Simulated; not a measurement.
# Relaxation of AgBr

The start is AgBr, a crystal from a database, its volume scaled a little. Where does it settle when we relax cell and atoms, and what is it like there?

The COD entry's cell or inner coordinates are ideal or old and differ from later refinements, so a difference from it is no clean test against experiment.

Computed, not measured: unnamed code, DFT, PBE, no spin polarisation, plane waves, PAW.

**Experimental background.**

The firmest quantities here are the spin-orbit separations in X-ray photoemission from powders, since a rigid shift of the energy scale leaves them unchanged. The Br 3d separation is about 1.1 eV in a hydrothermal powder with metallic silver at its surface [4] and about 1.2 eV in solvothermal microcrystals made from LiBr with PVP [3]. The latter also give an Ag 3d separation of 6.0 eV [3].

The absolute Br 3d₅/₂ and 3d₃/₂ binding energies differ more: 67.9 and 69.0 eV for the hydrothermal powder [4], against 66.8 and 68.0 eV for the microcrystals, referred to C 1s at 284.6 eV [3]. Charge referencing may account for much of the offset. On the same scale, the microcrystals give Ag 3d₅/₂ at 367.5 eV and 3d₃/₂ at 373.5 eV, assigned to Ag⁺ in AgBr or Ag₂O [3]. The spin-orbit labels printed in [3] are interchanged and are corrected here.

For the optical gap, an absorption edge near 470 nm in precipitated particles converts to 2.64 eV [2], close to the usual indirect gap of about 2.6 eV. Lattice vibrations lower this gap relative to a static-lattice calculation.

Two gap values are more doubtful. Diffuse reflectance of microcrystals made from KBr gives about 2.40 eV [3], which is low for AgBr. A Tauc plot of (Ahν)² for a precipitated powder gives 2.60 eV [1], but that form presumes direct transitions, which in AgBr begin far higher.

Sources

[1] "Hydrothermal and Co-Precipitation Combined with Photo-Reduced Preparation of Ag/AgBr/MgBi2O6 Composites for Visible Light Degradation Toward Organics" (2024, doi:10.3390/nano14231865)
[2] "Magnetically Separable Fe3O4/AgBr Hybrid Materials: Highly Efficient Photocatalytic Activity and Good Stability" (2015, doi:10.1186/s11671-015-0952-x)
[3] "Shape tailoring of AgBr microstructures: effect of the cations of different bromide sources and applied surfactants" (2021, doi:10.1039/d0ra09144h)
[4] "Photocatalytic degradation of 2,4-dichlorophenol using nanomaterials silver halide catalysts" (2024, doi:10.1007/s11356-024-31921-1)

Compared below:

From a printed reference work, data compilation, for a bulk crystal of AgBr at 299.15 K: lattice constant a 5.7745 Å.

How close the calculation comes is told below.

### Step 1. The cell

Symmetry: Fm-3m, No. 225, cubic system. The conventional cell has a = 5.726 Å, b = 5.726 Å, c = 5.726 Å, α = 90.00°, β = 90.00°, γ = 90.00°. Br (site symmetry m-3m) has 6 Ag at 2.86 Å as nearest neighbours. Ag (site symmetry m-3m) has 6 Br at 2.86 Å as nearest neighbours.

The coordinates stand in the input below.

It starts from an earlier solution of the starting cell (checkpoint.read).

### Step 2. The relaxation

Contents of input.yaml:

```yaml
crystal:
  lattice:
    - [0.0, 2.862926, 2.862926]
    - [2.862926, 0.0, 2.862926]
    - [2.862926, 2.862926, 0.0]
  atoms:
    - { symbol: Br, position: [0.5, 0.5, 0.5] }
    - { symbol: Ag, position: [0.0, 0.0, 0.0] }
  symmetry: { tolerance: 0.0003 }
kpoints:
  mp_grid: { grid: [8, 8, 8], shift: [0, 0, 0] }
magnetization:
  spin_polarized: false
scf:
  occupations: { method: fermi_dirac }
  lower_state_search: "off"
hamiltonian:
  pseudopotentials: { kind: paw }
  xc: pbe
basis:
  ecutwfc: 420
  fft_grid_basis: typed
relax:
  max_steps: 80
  cell: { p_target: 0.0 }
  f_tol: 0.03
output:
  forces: true
  stress: true
  eigenvalues: true
  bader: true
  populations: true
  elf: true
  write_potential: true
  volumetric_format: npy
  dos:
    e_range: [-12, 8]
    de: 0.05
    projected: { site_lists: { Ag: [Ag], Br: [Br] } }
checkpoint:
  read: saved_state
```

Run with:

```sh
$ dft run input.yaml --threads 2 --pin off --max-ram 2560MiB --backend cpu --events-out ev --progress --plain --runs-dir out
```

The program printed:

```text
Warning: checkpoint.read: basis.xc_grid differs: saved 1, current 2 (points along each axis for each point of the dense box; where the key is left out runs that use forces, runs that use the stress, dielectric runs by a finite field, finite-displacement phonons, runs of phonons.displacement_patterns under a GGA or a meta-GGA, phonons by method: dfpt, dielectric runs by the response, runs on support functions, runs on PAW files under a meta-GGA or a hybrid on one, runs at kind: all_electron or under a hybrid on a GGA, runs under a text's formulas of a gradient, and runs on PAW files that evaluate rPW86 or Becke's exchange or LYP's correlation can take a finer level, which can go by the root key accuracy; a number is taken as typed: the saved number, typed, holds this deck to the state's level, where the deck is accepted there); the SCF iterates at this deck's level from the saved density; a trajectory continued from that state goes on on another energy surface; basis.xc_grid: 1, typed and accepted, keeps it on the saved one
Warning: RAYON_NUM_THREADS=2 ignored (pool sized by the plan → 2); use --threads N
Engine: dft, aarch64-unknown-linux-gnu
Pseudopotentials: kind: paw
Pseudopotential: Br, paw, valence charge 7, recommended cutoff 420 eV (normal), Br.paw
Pseudopotential: Ag, paw, valence charge 19, recommended cutoff 420 eV (normal), Ag.paw
Functional definition: PBE
  parameter kappa = 0.804
  parameter beta = 0.06672455060314922
  exchange = pbe_x(kappa = kappa, mu = beta*pi^2/3)
  correlation = pbe_c(beta = beta)
Crystal: 2 atoms, lattice volume = 46.931 Å³
Basis set: ecut = 420 eV, 941 PW (Γ), exchange–correlation on 60×60×60 points (8 copies of the dense FFT grid, shifted against one another)
Bands: 17, of which v1, the nominal top of the filled ones, is band 13 counted from 1 (12 counted from 0)
Symmetry: 48 space group operations
Space group: Fm-3m (ITA 225), of the structure as read, at distance tolerance 1.1e-3 Å
k-points: 29 of 512
Non-local potential: Br, projectors of the file, l = 0: 2, l = 1: 2, l = 2: 2
Non-local potential: Ag, projectors of the file, l = 0: 3, l = 1: 2, l = 2: 2, l = 3: 1
PAW form: soft (Blöchl's): semilocal exchange-correlation on the pseudo side does not see the compensation charge
PAW one-centre angular grid: Br, 110 points (default); XC on 64 Gauss nodes
PAW one-centre angular grid: Ag, 590 points (default); XC on 64 Gauss nodes
Initial density: read from a saved state, or passed on in memory by an earlier SCF of this step, an earlier step, the calling program or the single point that the run made first
Initial wavefunctions: pseudopotential atomic-orbital guess
Functional: x = pbe(κ = 0.804, μ = 0.2195149727645171), c = pbe(β = 0.06672455060314922)
iter 1 solved again at ethr=6.38e-7 eV; its pass at ethr=3.10e-3 eV (dr2=1.66e-4 eV) is discarded
SCF iter   1: F=—  HF=-10374.343405 eV  |F-HF|=—  |Δ(HF+E_count)|=         —  Δρ=4.15e-4  dr2=1.29e-4  ethr=6.38e-7  ⟨swp⟩=3.0  Hψ=3739  notcnv=0
preconditioner: auto → none  [insulator: Δε(μ)=0.674 eV  Ē_g=10.643 eV  σ=0.100 eV  W_gap=0.82  n_scr=14 (ndim 8)  ℏωp=23.0 eV  f_vac=0.019  D(μ)=0.01/eV (n_scr^D=0)  ε∞_Penn≈5.7]
SCF iter   2: F=—  HF=-10374.343401 eV  |F-HF|=—  |Δ(HF+E_count)|=   3.71e-6  Δρ=1.41e-4  dr2=5.30e-6  ethr=4.96e-7  ⟨swp⟩=2.0  Hψ=751  notcnv=0
SCF iter   3: F=—  HF=-10374.343416 eV  |F-HF|=—  |Δ(HF+E_count)|=   1.48e-5  Δρ=7.12e-5  dr2=1.32e-6  ethr=2.04e-8  ⟨swp⟩=2.0  Hψ=746  notcnv=0
SCF iter   4: F=—  HF=-10374.343419 eV  |F-HF|=—  |Δ(HF+E_count)|=   3.04e-6  Δρ=3.30e-5  dr2=2.71e-7  ethr=5.06e-9  ⟨swp⟩=2.0  Hψ=726  notcnv=0
SCF iter   5: F=-10374.343420 eV  HF=-10374.343420 eV  |F-HF|=2.22e-8  |Δ(HF+E_count)|=   1.01e-6  Δρ=4.10e-6  dr2=4.44e-9  ethr=3.85e-10  ⟨swp⟩=10.3  Hψ=3737  notcnv=0
SCF 1 converged in 5 iterations: F = -10374.343420 eV  dr2 = 4.44e-9
relax step   1: F+E_penalty+E_count = -10374.34341981 eV  Δ(F+E_penalty+E_count) = +0.000e0 eV  max|allowed force component| = 6.508e-30 eV/Å  Δτ_max = 0.0000 Å  P = +2.715 GPa  Ω = 46.931 Å³  (5 SCF iters, dr2 threshold 1.00e-7 eV, accepted)
Crystal: 2 atoms, lattice volume = 50.388 Å³
Initial density: handed on by an earlier stage of this run
Initial wavefunctions: those handed on with the density
iter 1 solved again at ethr=7.23e-6 eV; its pass at ethr=3.10e-3 eV (dr2=1.88e-3 eV) is discarded
SCF iter   1: F=—  HF=-10374.365554 eV  |F-HF|=—  |Δ(HF+E_count)|=         —  Δρ=1.41e-3  dr2=1.83e-3  ethr=7.23e-6  ⟨swp⟩=2.6  Hψ=3320  notcnv=0
preconditioner: auto → none  [insulator: Δε(μ)=0.699 eV  Ē_g=10.311 eV  σ=0.100 eV  W_gap=0.82  n_scr=14 (ndim 8)  ℏωp=22.2 eV  f_vac=0.033  D(μ)=0.01/eV (n_scr^D=0)  ε∞_Penn≈5.6]
SCF iter   2: F=—  HF=-10374.365057 eV  |F-HF|=—  |Δ(HF+E_count)|=   4.97e-4  Δρ=9.96e-4  dr2=3.22e-4  ethr=7.06e-6  ⟨swp⟩=2.1  Hψ=686  notcnv=0
SCF iter   3: F=—  HF=-10374.365000 eV  |F-HF|=—  |Δ(HF+E_count)|=   5.65e-5  Δρ=2.66e-4  dr2=4.87e-5  ethr=1.24e-6  ⟨swp⟩=2.6  Hψ=853  notcnv=0
SCF iter   4: F=—  HF=-10374.364986 eV  |F-HF|=—  |Δ(HF+E_count)|=   1.39e-5  Δρ=1.70e-4  dr2=1.20e-5  ethr=1.87e-7  ⟨swp⟩=2.2  Hψ=716  notcnv=0
SCF iter   5: F=—  HF=-10374.364986 eV  |F-HF|=—  |Δ(HF+E_count)|=   1.96e-8  Δρ=3.85e-5  dr2=6.30e-7  ethr=4.61e-8  ⟨swp⟩=2.6  Hψ=883  notcnv=0
SCF iter   6: F=-10374.364987 eV  HF=-10374.364987 eV  |F-HF|=6.10e-9  |Δ(HF+E_count)|=   3.53e-7  Δρ=4.35e-6  dr2=8.88e-9  ethr=7.69e-10  ⟨swp⟩=10.1  Hψ=3710  notcnv=0
SCF 2 converged in 6 iterations: F = -10374.364987 eV  dr2 = 8.88e-9
relax step   2: F+E_penalty+E_count = -10374.36498681 eV  Δ(F+E_penalty+E_count) = -2.157e-2 eV  max|allowed force component| = 2.892e-30 eV/Å  Δτ_max = 0.0000 Å  P = -0.413 GPa  Ω = 50.388 Å³  energy of the carried Pulay correction = -7.739e-4 eV  (6 SCF iters, dr2 threshold 2.00e-7 eV, accepted)
Crystal: 2 atoms, lattice volume = 49.902 Å³
iter 1 solved again at ethr=4.08e-7 eV; its pass at ethr=3.10e-3 eV (dr2=1.06e-4 eV) is discarded
SCF iter   1: F=—  HF=-10374.365818 eV  |F-HF|=—  |Δ(HF+E_count)|=         —  Δρ=2.00e-4  dr2=3.93e-5  ethr=4.08e-7  ⟨swp⟩=2.3  Hψ=2870  notcnv=0
preconditioner: auto → none  [insulator: Δε(μ)=0.688 eV  Ē_g=10.363 eV  σ=0.100 eV  W_gap=0.82  n_scr=14 (ndim 8)  ℏωp=22.3 eV  f_vac=0.028  D(μ)=0.01/eV (n_scr^D=0)  ε∞_Penn≈5.6]
SCF iter   2: F=—  HF=-10374.365805 eV  |F-HF|=—  |Δ(HF+E_count)|=   1.32e-5  Δρ=1.45e-4  dr2=6.75e-6  ethr=1.51e-7  ⟨swp⟩=2.0  Hψ=695  notcnv=0
SCF iter   3: F=—  HF=-10374.365803 eV  |F-HF|=—  |Δ(HF+E_count)|=   1.41e-6  Δρ=3.68e-5  dr2=8.94e-7  ethr=2.59e-8  ⟨swp⟩=2.5  Hψ=833  notcnv=0
SCF iter   4: F=-10374.365803 eV  HF=-10374.365803 eV  |F-HF|=2.57e-8  |Δ(HF+E_count)|=   9.74e-8  Δρ=2.09e-5  dr2=1.54e-7  ethr=7.69e-10  ⟨swp⟩=10.6  Hψ=3750  notcnv=0
SCF 3 converged in 4 iterations: F = -10374.365803 eV  dr2 = 1.54e-7
relax step   3: F+E_penalty+E_count = -10374.36580301 eV  Δ(F+E_penalty+E_count) = -8.162e-4 eV  max|allowed force component| = 1.405e-30 eV/Å  Δτ_max = 0.0000 Å  P = -0.053 GPa  Ω = 49.902 Å³  energy of the carried Pulay correction = -6.706e-4 eV  (4 SCF iters, dr2 threshold 2.00e-7 eV, accepted)
Crystal: 2 atoms, lattice volume = 49.835 Å³
iter 1 solved again at ethr=8.24e-9 eV; its pass at ethr=3.10e-3 eV (dr2=2.14e-6 eV) is discarded
SCF iter   1: F=—  HF=-10374.365831 eV  |F-HF|=—  |Δ(HF+E_count)|=         —  Δρ=4.41e-5  dr2=1.31e-6  ethr=8.24e-9  ⟨swp⟩=2.3  Hψ=2855  notcnv=0
preconditioner: auto → none  [insulator: Δε(μ)=0.688 eV  Ē_g=10.368 eV  σ=0.100 eV  W_gap=0.82  n_scr=14 (ndim 8)  ℏωp=22.3 eV  f_vac=0.028  D(μ)=0.01/eV (n_scr^D=0)  ε∞_Penn≈5.6]
SCF iter   2: F=—  HF=-10374.365829 eV  |F-HF|=—  |Δ(HF+E_count)|=   1.70e-6  Δρ=2.50e-5  dr2=1.97e-7  ethr=5.03e-9  ⟨swp⟩=2.2  Hψ=689  notcnv=0
SCF iter   3: F=—  HF=-10374.365829 eV  |F-HF|=—  |Δ(HF+E_count)|=   2.07e-9  Δρ=7.43e-6  dr2=3.97e-8  ethr=7.56e-10  ⟨swp⟩=2.4  Hψ=792  notcnv=0
SCF iter   4: F=-10374.365829 eV  HF=-10374.365829 eV  |F-HF|=2.22e-9  |Δ(HF+E_count)|=   2.58e-9  Δρ=4.02e-6  dr2=6.14e-9  ethr=2.75e-11  ⟨swp⟩=6.3  Hψ=3010  notcnv=0
SCF 4 converged in 4 iterations: F = -10374.365829 eV  dr2 = 6.14e-9
relax step   4: F+E_penalty+E_count = -10374.36582886 eV  Δ(F+E_penalty+E_count) = -2.585e-5 eV  max|allowed force component| = 5.078e-30 eV/Å  Δτ_max = 0.0000 Å  P = -0.002 GPa  Ω = 49.835 Å³  energy of the carried Pulay correction = -6.562e-4 eV  (4 SCF iters, dr2 threshold 7.14e-9 eV, accepted)
Initial wavefunctions: pseudopotential atomic-orbital guess (no wavefunctions were taken with the density)
iter 1 solved again at ethr=2.09e-8 eV; its pass at ethr=3.10e-3 eV (dr2=5.42e-6 eV) is discarded
SCF iter   1: F=—  HF=-10374.366344 eV  |F-HF|=—  |Δ(HF+E_count)|=         —  Δρ=1.21e-4  dr2=1.12e-6  ethr=2.09e-8  ⟨swp⟩=4.1  Hψ=4104  notcnv=0
preconditioner: auto → none  [insulator: Δε(μ)=0.689 eV  Ē_g=10.367 eV  σ=0.100 eV  W_gap=0.82  n_scr=14 (ndim 8)  ℏωp=22.3 eV  f_vac=0.028  D(μ)=0.01/eV (n_scr^D=0)  ε∞_Penn≈5.6]
SCF iter   2: F=—  HF=-10374.366372 eV  |F-HF|=—  |Δ(HF+E_count)|=   2.79e-5  Δρ=5.52e-5  dr2=3.58e-7  ethr=4.30e-9  ⟨swp⟩=2.0  Hψ=867  notcnv=0
SCF iter   3: F=—  HF=-10374.366377 eV  |F-HF|=—  |Δ(HF+E_count)|=   5.39e-6  Δρ=2.66e-5  dr2=6.39e-8  ethr=1.38e-9  ⟨swp⟩=2.1  Hψ=690  notcnv=0
SCF iter   4: F=—  HF=-10374.366379 eV  |F-HF|=—  |Δ(HF+E_count)|=   1.47e-6  Δρ=3.76e-6  dr2=2.31e-9  ethr=2.46e-10  ⟨swp⟩=2.0  Hψ=871  notcnv=0
SCF iter   5: F=—  HF=-10374.366379 eV  |F-HF|=—  |Δ(HF+E_count)|=   2.49e-8  Δρ=1.31e-6  dr2=1.47e-10  ethr=8.88e-12  ⟨swp⟩=2.2  Hψ=729  notcnv=0
SCF iter   6: F=-10374.366379 eV  HF=-10374.366379 eV  |F-HF|=0.00e0  |Δ(HF+E_count)|=   3.57e-9  Δρ=7.13e-8  dr2=9.65e-13  ethr=1.00e-12  ⟨swp⟩=6.2  Hψ=2377  notcnv=0
SCF 5 converged in 6 iterations: F = -10374.366379 eV  dr2 = 9.65e-13
relax step   5: F+E_penalty+E_count = -10374.36637871 eV  Δ(F+E_penalty+E_count) = -5.499e-4 eV  max|allowed force component| = 9.450e-30 eV/Å  Δτ_max = 0.0000 Å  P = -0.014 GPa  Ω = 49.835 Å³  stress off target by 1.36e-2 GPa  SCF on the basis re-selected at this cell (its energy is not comparable with the rows above)  (6 SCF iters)
basis re-selected at this cell: Δ(F+E_penalty+E_count) = -5.499e-4 eV, ΔP = -0.012 GPa vs the last step (what re-selecting the basis moved, of the pressure what is left beyond the Pulay correction that the steps carried, after the strain that the cell walked since its last selection, with what the two solves' SCF thresholds leave and, on support functions, any second-order correction that the steps lacked; it is no measure of the basis error at this ecutwfc). This SCF's stress stands 1.36e-2 GPa from its target on what of the cell is left free (relax.cell.stress_tol is 5.00e-2 GPa) and its largest allowed force component is 9.45e-30 eV/Å (relax.f_tol is 3.00e-2 eV/Å): within both
SCF converged after 6 iterations
Free energy (F): -10374.366379 eV
Harris-Foulkes:  -10374.366379 eV  (|F-HF|=0.00e0)
Internal energy: -10374.365690 eV  (E = F + TS)
E sigma→0 (E₀):  -10374.366034 eV
Entropy (-TS):   -0.000689 eV (-0.344 meV/atom)
Fermi energy:    7.880865 eV
--- Per-component energies (eV) ---
  E_band       = -378.663294
  E_kinetic    = 660.773914
  E_local      = -3401.872849  (includes V_loc(G=0)·N_el)
  E_nonlocal   = 153.922264
  E_hartree    = 1486.106806
  E_xc         = -447.004333
  E_vxc        = -335.311211  (∫ρ·V_xc dr)
  E_paw        = -6152.164555  (= ΣΔE_a)
  E_vpaw       = -428.389366  (= ΣTr[D̂ρ^β])
  E_aug_tail   = 0.000310  (compensation charges beyond the density's cutoff)
  E_ewald      = -2674.127248
  E_smearing   = -0.000689  (= −TS)
  E_closure    = 0.000000  (closes the sum)
  Σ components = -10374.366379   (vs F -10374.366379, Δ=0.00e0)
--- Forces (eV/Å), atoms counted from 1 ---
  atom   1  Br     0.00000000    -0.00000000    -0.00000000
  atom   2  Ag    -0.00000000     0.00000000    -0.00000000
  max |Σ_I F_I| component: 1.79e-29 eV/Å
--- Stress (GPa, compression-positive) ---
       -0.013577      -0.000000      -0.000000
       -0.000000      -0.013577       0.000000
       -0.000000      -0.000000      -0.013577
  P = ⅓ Tr σ = -0.0136 GPa (-0.136 kbar)
--- Band table (eV; the first three rows and the last of 29) ---
  k-point 0: bands = ["-82.5782", "-46.1086", "-46.1086", "-46.1086", "-7.4076", "4.7601", "4.7601", "4.7611", "4.7611", "4.7611", "5.5977", "5.5977", "5.5977", "8.0347", "17.2835", "17.2835", "17.2835"]
  k-point 1: bands = ["-82.5782", "-46.1088", "-46.1086", "-46.1086", "-7.3552", "4.3997", "4.3997", "4.4514", "4.7987", "4.7987", "5.2488", "6.0189", "6.0189", "8.8442", "15.9619", "16.8850", "16.8850"]
  k-point 2: bands = ["-82.5781", "-46.1092", "-46.1087", "-46.1087", "-7.2238", "3.5293", "3.9250", "3.9250", "4.8918", "4.8918", "5.2040", "6.6516", "6.6516", "10.1696", "14.5038", "15.5977", "15.5977"]
  k-point 28: bands = ["-82.5781", "-46.1094", "-46.1094", "-46.1091", "-6.9694", "3.4728", "3.7419", "3.7419", "5.1160", "5.1208", "5.2272", "5.2272", "5.9567", "11.0604", "14.4796", "15.0121", "15.0121"]
--- Relaxed structure (4 steps of the walk, 4 accepted, 1 SCFs on fresh bases) ---
  F+E_penalty+E_count = -10374.36637871 eV   max|allowed force component| = 9.450e-30 eV/Å   (the final SCF, on the basis selected at the relaxed cell)
  cell:  # Å, volume = 49.8351 Å³
    - [-6.4010611087728405e-34, 2.920800549337188, 2.920800549337188]
    - [2.920800549337188, -2.8661468440262145e-35, 2.920800549337188]
    - [2.920800549337188, 2.920800549337188, 2.038148813158236e-34]
  atoms:
    - { symbol: Br, position: [0.5, 0.5, 0.5] }
    - { symbol: Ag, position: [1.8920076762694306e-35, -1.0511153757056817e-35, -3.854089710919421e-35] }
--- Löwdin populations: 2 sites ---
  site symbol       q [e]
     0     Br      7.4280
     1     Ag     18.4889
  spilling = 0.003196 (of n_electrons = 26.000000)
--- Bader charges: 2 sites ---
  site symbol  charge [e]  shift [e]
     0     Br     -0.4816     0.0000
     1     Ag      0.4816     0.0000
  estimated error of the sums over rays = 2.4e-4 e
```

It took 8.2 s on 2 threads of Arm Neoverse V1, shared host; peak memory 0.33 GiB.

Relaxation path:

```csv
step,energy from step 1 (eV/cell),largest force component (eV/Å),pressure (GPa),volume (Å³)
1,0.0000,0.0000,2.72,46.93
2,-0.0216,0.0000,-0.41,50.39
3,-0.0224,0.0000,-0.05,49.90
4,-0.0224,0.0000,0.00,49.84
5,-0.0230,0.0000,-0.01,49.84
```

Step 1 is the start. Step 5 repeats the geometry before on a plane-wave basis chosen anew for that cell, so the energy can jump there without any move; the table keeps such jumps.

| input's cell | before | after | change |
| --- | --- | --- | --- |
| a (Å) | 4.049 | 4.131 | +2.0 % |
| b (Å) | 4.049 | 4.131 | +2.0 % |
| c (Å) | 4.049 | 4.131 | +2.0 % |
| volume (Å³/atom) | 23.47 | 24.92 | +6.2 % |

### Step 3. Density of states

States per cell by energy window, from dos.tsv and pdos.tsv (tetrahedra; eV from the Fermi level):

```csv
from,to,total,Ag s,Ag d,Br p
-6.0,-5.0,0.23,0.05,0.04,0.15
-5.0,-4.0,3.96,0.21,1.48,2.23
-4.0,-3.0,2.41,0.01,1.56,0.82
-3.0,-2.0,6.56,0.10,5.59,0.81
-2.0,-1.0,2.16,0.04,0.98,1.09
-1.0,0.0,0.69,0.00,0.29,0.40
0.0,1.0,0.01,0.01,0.00,0.00
1.0,2.0,0.17,0.13,0.00,0.02
2.0,3.0,0.68,0.46,0.01,0.12
3.0,4.0,1.12,0.61,0.01,0.19
```

On the mesh the valence top lies at -0.53 eV and the conduction bottom at 0.15 eV on this scale.

### Step 4. Charges

Gathered by element (positive charge: electrons given up): Löwdin charges also hold the electrons that the projection spills.

```csv
element,atoms,Bader charge (e),Bader volume (Å³),Löwdin charge (e)
Br,1,-0.48,28.7,-0.43
Ag,1,+0.48,21.1,+0.51
```

### Step 5. Fields in real space

Maps in the plane spanned by b and c at height 0.000 along a (axes of the input's cell), one cell: b runs left to right (13 points from zero), c bottom to top (13 points), 60° apart. Inside the augmentation spheres the fields are the smooth ones.

Valence density. Ten steps from '0' (0.05 e/Å³) to '9' (21.10 e/Å³), finer at the low end (step k begins (100^(k/10) - 1)/99 of the way up):
```
9974100000147
6764100000014
3443100000001
1111100000000
0000000000000
0000000000000
0000000000000
0000000000000
1000000001111
3100000001344
6410000001467
9741000001479
9963100001369
```

ELF. Values, 13 rows by 13 columns:
```
0.73 0.73 0.59 0.40 0.18 0.09 0.05 0.05 0.05 0.09 0.18 0.40 0.59
0.55 0.59 0.55 0.40 0.20 0.10 0.07 0.08 0.08 0.07 0.10 0.20 0.40
0.31 0.40 0.40 0.31 0.18 0.10 0.08 0.11 0.14 0.11 0.08 0.10 0.18
0.13 0.18 0.20 0.18 0.13 0.09 0.07 0.11 0.18 0.18 0.11 0.07 0.09
0.06 0.09 0.10 0.10 0.09 0.06 0.05 0.08 0.14 0.18 0.14 0.08 0.05
0.04 0.05 0.07 0.08 0.07 0.05 0.04 0.05 0.08 0.11 0.11 0.08 0.05
0.04 0.05 0.08 0.11 0.11 0.08 0.05 0.04 0.05 0.07 0.08 0.07 0.05
0.06 0.05 0.08 0.14 0.18 0.14 0.08 0.05 0.06 0.09 0.10 0.10 0.09
0.13 0.09 0.07 0.11 0.18 0.18 0.11 0.07 0.09 0.13 0.18 0.20 0.18
0.31 0.18 0.10 0.08 0.11 0.14 0.11 0.08 0.10 0.18 0.31 0.40 0.40
0.55 0.40 0.20 0.10 0.07 0.08 0.08 0.07 0.10 0.20 0.40 0.55 0.59
0.73 0.59 0.40 0.18 0.09 0.05 0.05 0.05 0.09 0.18 0.40 0.59 0.73
0.87 0.73 0.55 0.31 0.13 0.06 0.04 0.04 0.06 0.13 0.31 0.55 0.73
```

Atoms within 0.2 Å of the plane, in fractions of b and c: Ag at (1.00, 1.00).

### Step 6. Outcome

| quantity | value |
| --- | --- |
| moves | 3 |
| energy gained | 11.2 meV/atom |
| largest move | 0.00 Å |
| space group (0.01 Å), before / after | Fm-3m / Fm-3m |
| cell | a = 4.131 Å, b = 4.131 Å, c = 4.131 Å, α = 60.00°, β = 60.00°, γ = 60.00° |
| volume | 24.92 Å³/atom (+6.2 %) |
| pressure at the end | -0.01 GPa |
| formation energy (elements from separate runs) | -0.32 eV/atom |
| gap (mesh) | 0.69 eV, indirect |
| least direct gap | 2.44 eV |
| Bader charges | Br -0.48, Ag +0.48 e |

**Reading.** The volume grew by 6.2 %, and the atoms end where they began within the cell; the energy fell by 11.2 meV per atom. The run held to 48 symmetry operations, so a lower structure without them is not ruled out. It is gapped: 0.69 eV, with the least direct gap at 2.44 eV. Gaps from semilocal functionals tend to lie below the measured ones. By Bader's partition Ag gives up most (+0.48 e) and Br takes most (-0.48 e). Against the elements' reference phases (solid Br2 (Cmce), Ag fcc; separate runs with the same functional) the formation energy is -0.32 eV per atom, which says nothing yet of rival compounds.

A measured lattice constant a of AgBr is 5.7745 Å (299.15 K; a printed reference work, data compilation); the calculated 5.842 Å misses it by +1.2 %. The calculation has no thermal expansion or zero-point motion, which count for tenths of a per cent.

Keep in mind: a band edge lies within two smearing widths of the Fermi level.
